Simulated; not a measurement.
# VCo3: a trial structure relaxed, part 3 of 3

Where does VCo3 go from the start given, structure listed in a database for this formula (P6_3/mmc, No. 194)?

DFT PBE, scalar-relativistic, plane waves, PAW.

## (4) The relaxation

input.yaml

```yaml
crystal:
  lattice:
    - [4.9892441468, 0.0, 0.0]
    - [-2.4946220734, 4.3208121768, 0.0]
    - [0.0, 0.0, 4.0163627823]
  atoms:
    - { symbol: V, position: [0.3333333333, 0.6666666667, 0.25] }
    - { symbol: V, position: [0.6666666667, 0.3333333333, 0.75] }
    - { symbol: Co, position: [0.8365338036, 0.1634661964, 0.25] }
    - { symbol: Co, position: [0.8365338036, 0.6730676072, 0.25] }
    - { symbol: Co, position: [0.3269323928, 0.1634661964, 0.25] }
    - { symbol: Co, position: [0.1634661964, 0.8365338036, 0.75] }
    - { symbol: Co, position: [0.1634661964, 0.3269323928, 0.75] }
    - { symbol: Co, position: [0.6730676072, 0.8365338036, 0.75] }
basis:
  ecutwfc: 420
kpoints:
  mp_grid: { grid: [12, 12, 10] }
hamiltonian:
  xc: pbe
scf:
  occupations: { method: gaussian, width: 0.1 }
output:
  forces: true
  stress: true
  eigenvalues: true
relax:
  adjacent_minimum: "off"
  f_tol: 0.01
  max_steps: 80
  cell: { stress_tol: 0.05 }
```

Started as:

```console
$ dft run input.yaml --threads 1 --pin off --max-ram 2560MiB --backend cpu --events-out ev --progress --plain --runs-dir out
```

What it wrote:

```text
Warning: RAYON_NUM_THREADS=1 ignored (pool sized by the plan → 1); use --threads N
Engine: dft, x86_64-unknown-linux-gnu
Pseudopotentials: kind: paw
Pseudopotential: V, paw, valence charge 13, recommended cutoff 420 eV (normal), V.paw
Pseudopotential: Co, paw, valence charge 17, recommended cutoff 420 eV (normal), Co.paw
Functional definition: PBE
  parameter kappa = 0.804
  parameter beta = 0.06672455060314922
  exchange = pbe_x(kappa = kappa, mu = beta*pi^2/3)
  correlation = pbe_c(beta = beta)
Crystal: 8 atoms, lattice volume = 86.583 Å³
Basis set: ecut = 420 eV, 1687 PW (Γ), exchange–correlation on 72×72×54 points (8 copies of the dense FFT grid, shifted against one another)
Bands: 77, of which v1, the nominal top of the filled ones, is band 64 counted from 1 (63 counted from 0)
Symmetry: 24 space group operations
Space group: P63/mmc (ITA 194), of the structure as read, at distance tolerance 4.4e-5 Å
k-points: 114 of 1440
Non-local potential: V, projectors of the file, l = 0: 3, l = 1: 2, l = 2: 3, l = 3: 1
Non-local potential: Co, projectors of the file, l = 0: 3, l = 1: 2, l = 2: 3, l = 3: 1
PAW form: soft (Blöchl's): semilocal exchange-correlation on the pseudo side does not see the compensation charge
PAW one-centre angular grid: V, 590 points (default); XC on 64 Gauss nodes
PAW one-centre angular grid: Co, 590 points (default); XC on 64 Gauss nodes
Initial density: superposition of atomic densities (neutral atoms: chi_scale 0, normalization atom), corrected by the library's trained network
Initial wavefunctions: pseudopotential atomic-orbital guess
Functional: x = pbe(κ = 0.804, μ = 0.2195149727645171), c = pbe(β = 0.06672455060314922)
SCF iter   1: F=—  HF=-36583.159012 eV  |F-HF|=—  |Δ(HF+E_count)|=         —  Δρ=2.07e-2  dr2=3.95e-1  ethr=1.77e-3  ⟨swp⟩=3.4  Hψ=24457  notcnv=0
preconditioner: auto → Kerker (q_TF=auto, 2.912 Å⁻¹)  [metal: Δε(μ)=0.016 eV  Ē_g=3.808 eV  σ=0.100 eV  W_gap=0.09  n_scr=32 (ndim 8)  ℏωp=31.9 eV  f_vac=0.000  D(μ)=6.39/eV (n_scr^D=70)]
SCF iter   2: F=—  HF=-36583.147799 eV  |F-HF|=—  |Δ(HF+E_count)|=   1.12e-2  Δρ=1.04e-2  dr2=1.12e-1  ethr=3.09e-4  ⟨swp⟩=1.0  Hψ=10148  notcnv=0
SCF iter   3: F=—  HF=-36583.142458 eV  |F-HF|=—  |Δ(HF+E_count)|=   5.34e-3  Δρ=1.59e-3  dr2=2.41e-3  ethr=8.76e-5  ⟨swp⟩=1.8  Hψ=8795  notcnv=0
SCF iter   4: F=—  HF=-36583.142351 eV  |F-HF|=—  |Δ(HF+E_count)|=   1.07e-4  Δρ=5.03e-4  dr2=1.01e-4  ethr=1.89e-6  ⟨swp⟩=2.2  Hψ=11283  notcnv=0
SCF iter   5: F=—  HF=-36583.142371 eV  |F-HF|=—  |Δ(HF+E_count)|=   2.04e-5  Δρ=1.92e-4  dr2=1.26e-5  ethr=7.88e-8  ⟨swp⟩=2.0  Hψ=11916  notcnv=0
SCF iter   6: F=—  HF=-36583.142360 eV  |F-HF|=—  |Δ(HF+E_count)|=   1.08e-5  Δρ=4.57e-5  dr2=1.03e-6  ethr=9.86e-9  ⟨swp⟩=2.0  Hψ=12795  notcnv=0  defer=30
SCF iter   7: F=—  HF=-36583.142361 eV  |F-HF|=—  |Δ(HF+E_count)|=   2.21e-7  Δρ=2.75e-5  dr2=5.89e-7  ethr=7.81e-11  ⟨swp⟩=8.0  Hψ=36425  notcnv=0
SCF iter   8: F=-36583.142361 eV  HF=-36583.142361 eV  |F-HF|=6.34e-9  |Δ(HF+E_count)|=   4.29e-8  Δρ=4.87e-6  dr2=1.27e-8  ethr=7.81e-11  ⟨swp⟩=3.0  Hψ=30264  notcnv=0
SCF 1 converged in 8 iterations: F = -36583.142361 eV  dr2 = 1.27e-8
relax step   1: F+E_penalty+E_count = -36583.14236056 eV  Δ(F+E_penalty+E_count) = +0.000e0 eV  max|allowed force component| = 3.727e-2 eV/Å  Δτ_max = 0.0000 Å  P = +0.189 GPa  Ω = 86.583 Å³  (8 SCF iters, dr2 threshold 1.00e-7 eV, accepted)
Crystal: 8 atoms, lattice volume = 86.634 Å³
Initial density: handed on by an earlier stage of this run
Initial wavefunctions: those handed on with the density
iter 1 solved again at ethr=2.19e-7 eV; its pass at ethr=3.10e-3 eV (dr2=2.80e-4 eV) is discarded
SCF iter   1: F=—  HF=-36583.142573 eV  |F-HF|=—  |Δ(HF+E_count)|=         —  Δρ=5.07e-4  dr2=2.82e-4  ethr=2.19e-7  ⟨swp⟩=2.7  Hψ=31938  notcnv=0
preconditioner: auto → Kerker (q_TF=auto, 2.912 Å⁻¹)  [metal: Δε(μ)=0.015 eV  Ē_g=3.840 eV  σ=0.100 eV  W_gap=0.08  n_scr=32 (ndim 8)  ℏωp=31.9 eV  f_vac=0.000  D(μ)=6.54/eV (n_scr^D=70)]
SCF iter   2: F=—  HF=-36583.142584 eV  |F-HF|=—  |Δ(HF+E_count)|=   1.09e-5  Δρ=2.21e-4  dr2=7.75e-5  ethr=2.19e-7  ⟨swp⟩=1.0  Hψ=8778  notcnv=0
SCF iter   3: F=—  HF=-36583.142545 eV  |F-HF|=—  |Δ(HF+E_count)|=   3.90e-5  Δρ=8.04e-5  dr2=7.48e-6  ethr=6.05e-8  ⟨swp⟩=1.3  Hψ=9101  notcnv=0
SCF iter   4: F=—  HF=-36583.142544 eV  |F-HF|=—  |Δ(HF+E_count)|=   1.30e-6  Δρ=3.43e-5  dr2=9.43e-7  ethr=5.84e-9  ⟨swp⟩=2.0  Hψ=12170  notcnv=0
iter 5 did not close the SCF: its close was put off for the readings that it lacked (scf_convergence_deferred on its scf_iter line)
SCF iter   5: F=-36583.142544 eV  HF=-36583.142544 eV  |F-HF|=2.12e-8  |Δ(HF+E_count)|=   1.92e-7  Δρ=5.88e-6  dr2=2.52e-8  ethr=7.37e-10  ⟨swp⟩=2.0  Hψ=12383  notcnv=0
SCF iter   6: F=-36583.142544 eV  HF=-36583.142544 eV  |F-HF|=2.82e-9  |Δ(HF+E_count)|=  8.29e-10  Δρ=2.31e-6  dr2=4.54e-9  ethr=1.97e-11  ⟨swp⟩=2.0  Hψ=26214  notcnv=0
SCF 2 converged in 6 iterations: F = -36583.142544 eV  dr2 = 4.54e-9
relax step   2: F+E_penalty+E_count = -36583.14254374 eV  Δ(F+E_penalty+E_count) = -1.832e-4 eV  max|allowed force component| = 2.031e-2 eV/Å  Δτ_max = 0.0008 Å  P = +0.052 GPa  Ω = 86.634 Å³  energy of the carried Pulay correction = -4.699e-5 eV  (6 SCF iters, dr2 threshold 2.28e-7 eV, accepted)
Crystal: 8 atoms, lattice volume = 86.653 Å³
iter 1 solved again at ethr=2.00e-7 eV; its pass at ethr=3.10e-3 eV (dr2=2.56e-4 eV) is discarded
SCF iter   1: F=—  HF=-36583.142625 eV  |F-HF|=—  |Δ(HF+E_count)|=         —  Δρ=4.40e-4  dr2=2.49e-4  ethr=2.00e-7  ⟨swp⟩=1.6  Hψ=26373  notcnv=0
preconditioner: auto → Kerker (q_TF=auto, 2.912 Å⁻¹)  [metal: Δε(μ)=0.013 eV  Ē_g=3.839 eV  σ=0.100 eV  W_gap=0.07  n_scr=32 (ndim 8)  ℏωp=31.9 eV  f_vac=0.000  D(μ)=6.54/eV (n_scr^D=70)]
SCF iter   2: F=—  HF=-36583.142635 eV  |F-HF|=—  |Δ(HF+E_count)|=   1.02e-5  Δρ=2.25e-4  dr2=8.58e-5  ethr=1.95e-7  ⟨swp⟩=1.0  Hψ=8778  notcnv=0
SCF iter   3: F=—  HF=-36583.142617 eV  |F-HF|=—  |Δ(HF+E_count)|=   1.85e-5  Δρ=4.07e-5  dr2=2.78e-6  ethr=6.71e-8  ⟨swp⟩=1.9  Hψ=10195  notcnv=0
SCF iter   4: F=—  HF=-36583.142597 eV  |F-HF|=—  |Δ(HF+E_count)|=   1.96e-5  Δρ=3.28e-5  dr2=6.72e-7  ethr=2.17e-9  ⟨swp⟩=2.0  Hψ=12372  notcnv=0
iter 5 did not close the SCF: its close was put off for the readings that it lacked (scf_convergence_deferred on its scf_iter line)
SCF iter   5: F=-36583.142597 eV  HF=-36583.142597 eV  |F-HF|=1.39e-8  |Δ(HF+E_count)|=   8.31e-8  Δρ=5.33e-6  dr2=2.01e-8  ethr=5.25e-10  ⟨swp⟩=2.0  Hψ=11507  notcnv=0
SCF iter   6: F=-36583.142597 eV  HF=-36583.142597 eV  |F-HF|=1.46e-9  |Δ(HF+E_count)|=   3.70e-9  Δρ=1.75e-6  dr2=2.67e-9  ethr=1.57e-11  ⟨swp⟩=2.2  Hψ=29354  notcnv=0
SCF 3 converged in 6 iterations: F = -36583.142597 eV  dr2 = 2.67e-9
relax step   3: F+E_penalty+E_count = -36583.14259705 eV  Δ(F+E_penalty+E_count) = -5.332e-5 eV  max|allowed force component| = 6.392e-4 eV/Å  Δτ_max = 0.0010 Å  P = +0.006 GPa  Ω = 86.653 Å³  energy of the carried Pulay correction = -6.487e-5 eV  (6 SCF iters, dr2 threshold 2.58e-8 eV, accepted)
Initial wavefunctions: pseudopotential atomic-orbital guess (no wavefunctions were taken with the density)
iter 1 solved again at ethr=3.28e-8 eV; its pass at ethr=3.10e-3 eV (dr2=4.20e-5 eV) is discarded
SCF iter   1: F=—  HF=-36583.142649 eV  |F-HF|=—  |Δ(HF+E_count)|=         —  Δρ=4.25e-6  dr2=4.25e-9  ethr=3.28e-8  ⟨swp⟩=4.0  Hψ=52606  notcnv=0
eigensolver tolerance schedule: the retry pair's looser diagonalisation over-reported the residual by 9886.21 of it (diagonalisation noise at 0.12 of the residual, at the tolerance the schedule requests for it); recorded, not acted on — ethr = c·dr2/N_el stays at c = 1.0e-1
preconditioner: auto → Kerker (q_TF=auto, 2.912 Å⁻¹)  [metal: Δε(μ)=0.012 eV  Ē_g=3.838 eV  σ=0.100 eV  W_gap=0.07  n_scr=32 (ndim 8)  ℏωp=31.9 eV  f_vac=0.000  D(μ)=6.54/eV (n_scr^D=70)]
SCF iter   2: F=—  HF=-36583.142651 eV  |F-HF|=—  |Δ(HF+E_count)|=   2.14e-6  Δρ=3.04e-6  dr2=2.64e-9  ethr=3.32e-12  ⟨swp⟩=3.0  Hψ=19715  notcnv=0
SCF iter   3: F=—  HF=-36583.142651 eV  |F-HF|=—  |Δ(HF+E_count)|=  2.33e-10  Δρ=7.16e-7  dr2=4.52e-10  ethr=2.06e-12  ⟨swp⟩=2.2  Hψ=13280  notcnv=0
SCF iter   4: F=—  HF=-36583.142651 eV  |F-HF|=—  |Δ(HF+E_count)|=  1.16e-10  Δρ=2.93e-7  dr2=1.04e-10  ethr=1.00e-12  ⟨swp⟩=1.1  Hψ=8998  notcnv=0
iter 5 did not close the SCF: its close was put off for the readings that it lacked (scf_convergence_deferred on its scf_iter line)
SCF iter   5: F=-36583.142651 eV  HF=-36583.142651 eV  |F-HF|=3.64e-11  |Δ(HF+E_count)|=  7.28e-12  Δρ=2.16e-7  dr2=3.91e-11  ethr=1.00e-12  ⟨swp⟩=1.0  Hψ=8778  notcnv=0
iter 6 did not close the SCF: its close was put off for the readings that it lacked (scf_convergence_deferred on its scf_iter line)
SCF iter   6: F=-36583.142651 eV  HF=-36583.142651 eV  |F-HF|=0.00e0  |Δ(HF+E_count)|=  7.28e-12  Δρ=5.98e-8  dr2=1.18e-12  ethr=1.00e-12  ⟨swp⟩=1.0  Hψ=8778  notcnv=0
iter 7 did not close the SCF: its close was put off for the readings that it lacked (scf_convergence_deferred on its scf_iter line)
SCF iter   7: F=-36583.142651 eV  HF=-36583.142651 eV  |F-HF|=7.28e-12  |Δ(HF+E_count)|=    0.00e0  Δρ=2.06e-8  dr2=2.70e-13  ethr=1.00e-12  ⟨swp⟩=1.0  Hψ=8778  notcnv=0
iter 8 did not close the SCF: its close was put off for the readings that it lacked (scf_convergence_deferred on its scf_iter line)
SCF iter   8: F=-36583.142651 eV  HF=-36583.142651 eV  |F-HF|=7.28e-12  |Δ(HF+E_count)|=    0.00e0  Δρ=7.37e-9  dr2=4.08e-14  ethr=1.00e-12  ⟨swp⟩=1.0  Hψ=8778  notcnv=0
SCF iter   9: F=-36583.142651 eV  HF=-36583.142651 eV  |F-HF|=0.00e0  |Δ(HF+E_count)|=    0.00e0  Δρ=1.81e-9  dr2=1.53e-15  ethr=1.00e-12  ⟨swp⟩=1.0  Hψ=18012  notcnv=0
SCF 4 converged in 9 iterations: F = -36583.142651 eV  dr2 = 1.53e-15
relax step   4: F+E_penalty+E_count = -36583.14265098 eV  Δ(F+E_penalty+E_count) = -5.392e-5 eV  max|allowed force component| = 6.076e-4 eV/Å  Δτ_max = 0.0000 Å  P = +0.007 GPa  Ω = 86.653 Å³  stress off target by 2.15e-2 GPa  SCF on the basis re-selected at this cell (its energy is not comparable with the rows above)  (9 SCF iters)
basis re-selected at this cell: Δ(F+E_penalty+E_count) = -5.392e-5 eV, ΔP = +0.001 GPa vs the last step (what re-selecting the basis moved, of the pressure what is left beyond the Pulay correction that the steps carried, after the strain that the cell walked since its last selection, with what the two solves' SCF thresholds leave and, on support functions, any second-order correction that the steps lacked; it is no measure of the basis error at this ecutwfc). This SCF's stress stands 2.15e-2 GPa from its target on what of the cell is left free (relax.cell.stress_tol is 5.00e-2 GPa) and its largest allowed force component is 6.08e-4 eV/Å (relax.f_tol is 1.00e-2 eV/Å): within both
SCF converged after 9 iterations
Free energy (F): -36583.142651 eV
Harris-Foulkes:  -36583.142651 eV  (|F-HF|=0.00e0)
Internal energy: -36583.109946 eV  (E = F + TS)
E sigma→0 (E₀):  -36583.126298 eV
Entropy (-TS):   -0.032705 eV (-4.088 meV/atom)
Fermi energy:    19.307518 eV
--- Per-component energies (eV) ---
  E_band       = -1623.638452
  E_kinetic    = 3414.913811
  E_local      = -18748.031270  (includes V_loc(G=0)·N_el)
  E_nonlocal   = 2615.828115
  E_hartree    = 7992.185780
  E_xc         = -1222.619419
  E_vxc        = -1572.303838  (∫ρ·V_xc dr)
  E_paw        = -11309.156396  (= ΣΔE_a)
  E_vpaw       = -3318.417843  (= ΣTr[D̂ρ^β])
  E_aug_tail   = 0.001007  (compensation charges beyond the density's cutoff)
  E_ewald      = -19326.231575
  E_smearing   = -0.032705  (= −TS)
  E_closure    = -0.000000  (closes the sum)
  Σ components = -36583.142651   (vs F -36583.142651, Δ=0.00e0)
--- Forces (eV/Å), atoms counted from 1 ---
  atom   1  V      0.00000000    -0.00000000    -0.00000000
  atom   2  V     -0.00000000     0.00000000     0.00000000
  atom   3  Co     0.00052615    -0.00030378     0.00000000
  atom   4  Co    -0.00000000     0.00060755     0.00000000
  atom   5  Co    -0.00052615    -0.00030378    -0.00000000
  atom   6  Co    -0.00052615     0.00030378    -0.00000000
  atom   7  Co     0.00000000    -0.00060755    -0.00000000
  atom   8  Co     0.00052615     0.00030378     0.00000000
  max |Σ_I F_I| component: 1.16e-17 eV/Å
--- Stress (GPa, compression-positive) ---
        0.000483      -0.000000       0.000000
        0.000000       0.000483       0.000000
        0.000000       0.000000       0.021468
  P = ⅓ Tr σ = 0.0075 GPa (0.075 kbar)
--- Band table (eV; the first three rows and the last of 114) ---
  k-point 0: bands = ["-75.6144", "-75.5757", "-75.5757", "-75.5701", "-75.5540", "-75.5540", "-44.9247", "-44.9192", "-39.0010", "-38.9914", "-38.9490", "-38.9490", "-38.9425", "-38.9255", "-38.9255", "-38.8988", "-38.8988", "-38.8717", "-38.7844", "-38.7739", "-38.7739", "-38.7507", "-38.7507", "-38.7495", "-38.7495", "-38.7338", "-18.8056", "-18.8056", "-18.7813", "-18.7813", "-18.7351", "-18.7114", "10.7308", "14.6853", "15.0211", "15.0211", "15.1422", "15.1422", "15.2765", "15.5141", "15.5141", "15.5527", "15.5793", "17.3502", "17.3564", "17.5165", "17.5165", "17.5362", "17.5362", "17.7523", "17.7523", "17.8998", "18.1403", "18.1403", "18.1505", "18.1686", "18.1686", "18.2045", "18.2045", "18.6193", "18.6193", "18.8487", "19.6398", "19.7319", "19.7937", "19.8046", "20.7003", "20.7003", "20.7356", "20.7356", "20.7854", "20.7854", "21.2030", "21.2030", "22.3373", "22.3373", "22.8741"]
  k-point 1: bands = ["-75.6134", "-75.5751", "-75.5751", "-75.5712", "-75.5545", "-75.5545", "-44.9246", "-44.9194", "-39.0008", "-38.9899", "-38.9586", "-38.9586", "-38.9390", "-38.9300", "-38.9300", "-38.8855", "-38.8855", "-38.8696", "-38.7865", "-38.7734", "-38.7734", "-38.7503", "-38.7503", "-38.7497", "-38.7497", "-38.7388", "-18.8048", "-18.8048", "-18.7817", "-18.7817", "-18.7351", "-18.7127", "10.8365", "14.6501", "14.8633", "14.8633", "15.1626", "15.1626", "15.3029", "15.3096", "15.7582", "15.7582", "15.9016", "17.0057", "17.0057", "17.0486", "17.4043", "17.7323", "17.7323", "17.8095", "17.8095", "17.8718", "18.1256", "18.1256", "18.1413", "18.1413", "18.5358", "18.5358", "18.5393", "18.6820", "18.6820", "18.8068", "19.4577", "19.6303", "19.7309", "19.8011", "20.7107", "20.7107", "20.7231", "20.7231", "20.7836", "20.7836", "21.1217", "21.1217", "22.2253", "22.2253", "22.7528"]
  k-point 2: bands = ["-75.6102", "-75.5743", "-75.5736", "-75.5736", "-75.5561", "-75.5561", "-44.9243", "-44.9199", "-39.0001", "-38.9878", "-38.9733", "-38.9733", "-38.9418", "-38.9418", "-38.9269", "-38.8634", "-38.8598", "-38.8598", "-38.7927", "-38.7726", "-38.7726", "-38.7535", "-38.7503", "-38.7503", "-38.7497", "-38.7497", "-18.8027", "-18.8027", "-18.7830", "-18.7830", "-18.7351", "-18.7161", "11.1482", "14.5247", "14.6794", "14.6794", "15.1518", "15.1980", "15.1980", "15.3624", "16.1615", "16.1615", "16.2473", "16.5245", "16.5245", "16.6398", "17.5457", "17.7013", "17.7013", "17.7785", "17.9649", "17.9649", "18.0790", "18.0790", "18.1083", "18.1083", "18.4779", "18.8215", "18.8215", "19.1257", "19.1411", "19.1411", "19.2382", "19.4787", "19.6796", "19.7908", "20.6676", "20.6676", "20.7528", "20.7528", "20.7687", "20.7687", "20.9332", "20.9332", "21.9168", "21.9168", "22.3964"]
  k-point 113: bands = ["-75.5821", "-75.5821", "-75.5750", "-75.5750", "-75.5648", "-75.5648", "-44.9241", "-44.9241", "-38.9639", "-38.9639", "-38.9567", "-38.9567", "-38.9350", "-38.9350", "-38.8613", "-38.8613", "-38.8360", "-38.8360", "-38.8122", "-38.8122", "-38.8003", "-38.8003", "-38.7777", "-38.7777", "-38.7641", "-38.7641", "-18.8017", "-18.8017", "-18.7980", "-18.7980", "-18.7263", "-18.7263", "14.6124", "14.6124", "14.8831", "14.8831", "15.1602", "15.1602", "16.2961", "16.2961", "16.3526", "16.3526", "16.7074", "16.7074", "16.7574", "16.7574", "16.8219", "16.8219", "17.2252", "17.2252", "17.2522", "17.2522", "17.4632", "17.4632", "17.5822", "17.5822", "18.3840", "18.3840", "18.5812", "18.5812", "18.6517", "18.6517", "18.8476", "18.8476", "19.5367", "19.5367", "20.1600", "20.1600", "20.2947", "20.2947", "20.6527", "20.6527", "20.9891", "20.9891", "21.4425", "21.4425", "21.6642"]
--- Relaxed structure (3 steps of the walk, 3 accepted, 1 SCFs on fresh bases) ---
  F+E_penalty+E_count = -36583.14265098 eV   max|allowed force component| = 6.076e-4 eV/Å   (the final SCF, on the basis selected at the relaxed cell)
  cell:  # Å, volume = 86.6527 Å³
    - [4.992185596287783, 0.0, -8.688087921313321e-34]
    - [-2.4960927981438914, 4.323359546791986, 1.7158413920434804e-20]
    - [-6.993947770413388e-34, 1.5949412345036908e-20, 4.014856860142211]
  atoms:
    - { symbol: V, position: [0.33333333333333337, 0.6666666666666669, 0.25] }
    - { symbol: V, position: [0.6666666666666667, 0.33333333333333337, 0.7500000000000001] }
    - { symbol: Co, position: [0.8367421752838115, 0.16325782471618844, 0.25] }
    - { symbol: Co, position: [0.8367421752838116, 0.6734843505676232, 0.25] }
    - { symbol: Co, position: [0.3265156494323769, 0.16325782471618844, 0.25] }
    - { symbol: Co, position: [0.16325782471618838, 0.8367421752838116, 0.7500000000000001] }
    - { symbol: Co, position: [0.16325782471618844, 0.3265156494323769, 0.7500000000000001] }
    - { symbol: Co, position: [0.6734843505676233, 0.8367421752838116, 0.7500000000000001] }
```

Run time: 2.8 min. Hardware: 1 thread of Intel Xeon Platinum 8488C (Sapphire Rapids), shared host; peak memory 0.84 GiB.

Relaxation path:

```csv
step,E - E(step 1) (eV/cell),largest force component (eV/Å),pressure (GPa),volume (Å³)
1,0.0000,0.0373,0.19,86.58
2,-0.0002,0.0203,0.05,86.63
3,-0.0002,0.0006,0.01,86.65
4,-0.0003,0.0006,0.01,86.65
```

Step 1 is the start. Step 4 repeats the geometry before it on a plane-wave basis chosen anew for that cell, so its energy need not be comparable with the rows above.

|  | before | after | change |
| --- | --- | --- | --- |
| a (Å) | 4.989 | 4.992 | +0.1 % |
| b (Å) | 4.989 | 4.992 | +0.1 % |
| c (Å) | 4.016 | 4.015 | 0.0 % |
| volume (Å³/atom) | 10.82 | 10.83 | +0.1 % |
| shortest distance (Å) | 2.447 | 2.445 | -0.1 % |
| space group (0.01 Å) | P6_3/mmc | P6_3/mmc | same |

The run keeps the 24 symmetry operations of the start, so it could not have lowered the symmetry.

## (5) Variant: occupations.method methfessel_paxton

input.yaml

```yaml
crystal:
  lattice:
    - [4.9921855963, 0.0, 0.0]
    - [-2.4960927981, 4.3233595468, 0.0]
    - [0.0, 0.0, 4.0148568601]
  atoms:
    - { symbol: V, position: [0.3333333333, 0.6666666667, 0.25] }
    - { symbol: V, position: [0.6666666667, 0.3333333333, 0.75] }
    - { symbol: Co, position: [0.8367421753, 0.1632578247, 0.25] }
    - { symbol: Co, position: [0.8367421753, 0.6734843506, 0.25] }
    - { symbol: Co, position: [0.3265156494, 0.1632578247, 0.25] }
    - { symbol: Co, position: [0.1632578247, 0.8367421753, 0.75] }
    - { symbol: Co, position: [0.1632578247, 0.3265156494, 0.75] }
    - { symbol: Co, position: [0.6734843506, 0.8367421753, 0.75] }
basis:
  ecutwfc: 420
kpoints:
  mp_grid: { grid: [12, 12, 10] }
hamiltonian:
  xc: pbe
scf:
  occupations: { method: methfessel_paxton, width: 0.1 }
output:
  forces: true
  eigenvalues: true
  stress: true
```

Started as:

```console
$ dft run input.yaml --threads 1 --pin off --max-ram 2560MiB --backend cpu --events-out ev --progress --plain --runs-dir out
```

What it wrote, shortened:

```text
Warning: RAYON_NUM_THREADS=1 ignored (pool sized by the plan → 1); use --threads N
[...]
[... 4 set-up lines as earlier in the session ...]
[...]
Crystal: 8 atoms, lattice volume = 86.653 Å³
[...]
  atom   5  Co     0.00051147     0.00029530    -0.00000000
  atom   6  Co     0.00051147    -0.00029530     0.00000000
  atom   7  Co     0.00000000     0.00059059    -0.00000000
  atom   8  Co    -0.00051147    -0.00029530     0.00000000
[...]
--- Stress (GPa, compression-positive) ---
       -0.059334      -0.000000       0.000000
       -0.000000      -0.059334       0.000000
        0.000000       0.000000       0.015579
  P = ⅓ Tr σ = -0.0344 GPa (-0.344 kbar)
--- Band table (eV; the first three rows and the last of 114) ---
[...]
```

Run time: 37 s. Hardware: 1 thread of Intel Xeon Platinum 8488C (Sapphire Rapids), shared host; peak memory 0.81 GiB.

```
    run     ending       energy change  pressure (GPa)  gap (eV)  force (eV/Å)  cycles     time
 step 4  converged                   0             0.0      0.00          0.00       -  2.8 min
variant  converged  0.0 meV/atom (σ→0)             0.0      0.00          0.00       8     37 s
```

Changing the smearing hardly moves the energy: 0.0 meV/atom.

## (6) Results

This closing draws on all 3 parts. Changes of volume or cell count from the first structure of part 1.

Formation energies count from the elements, computed with the same settings in runs not shown here.

| quantity | value |
| --- | --- |
| cell | a = 4.992 Å, b = 4.992 Å, c = 4.015 Å, α = 90.00°, β = 90.00°, γ = 120.00° |
| space group | P6_3/mmc (No. 194) |
| volume | 10.83 Å³/atom |
| gap on the mesh | none (metal) |
| formation energy from the elements | -0.174 eV/atom |

In words: The space group stayed P6_3/mmc, and from the first guess the volume went from 10.51 to 10.83 Å³/atom. With -0.17 eV/atom it lies under the elements, which doesn't yet make it stable against other compounds of them. A spin-polarised run here lost its starting moments, which speaks against magnetism, though one start doesn't rule it out.
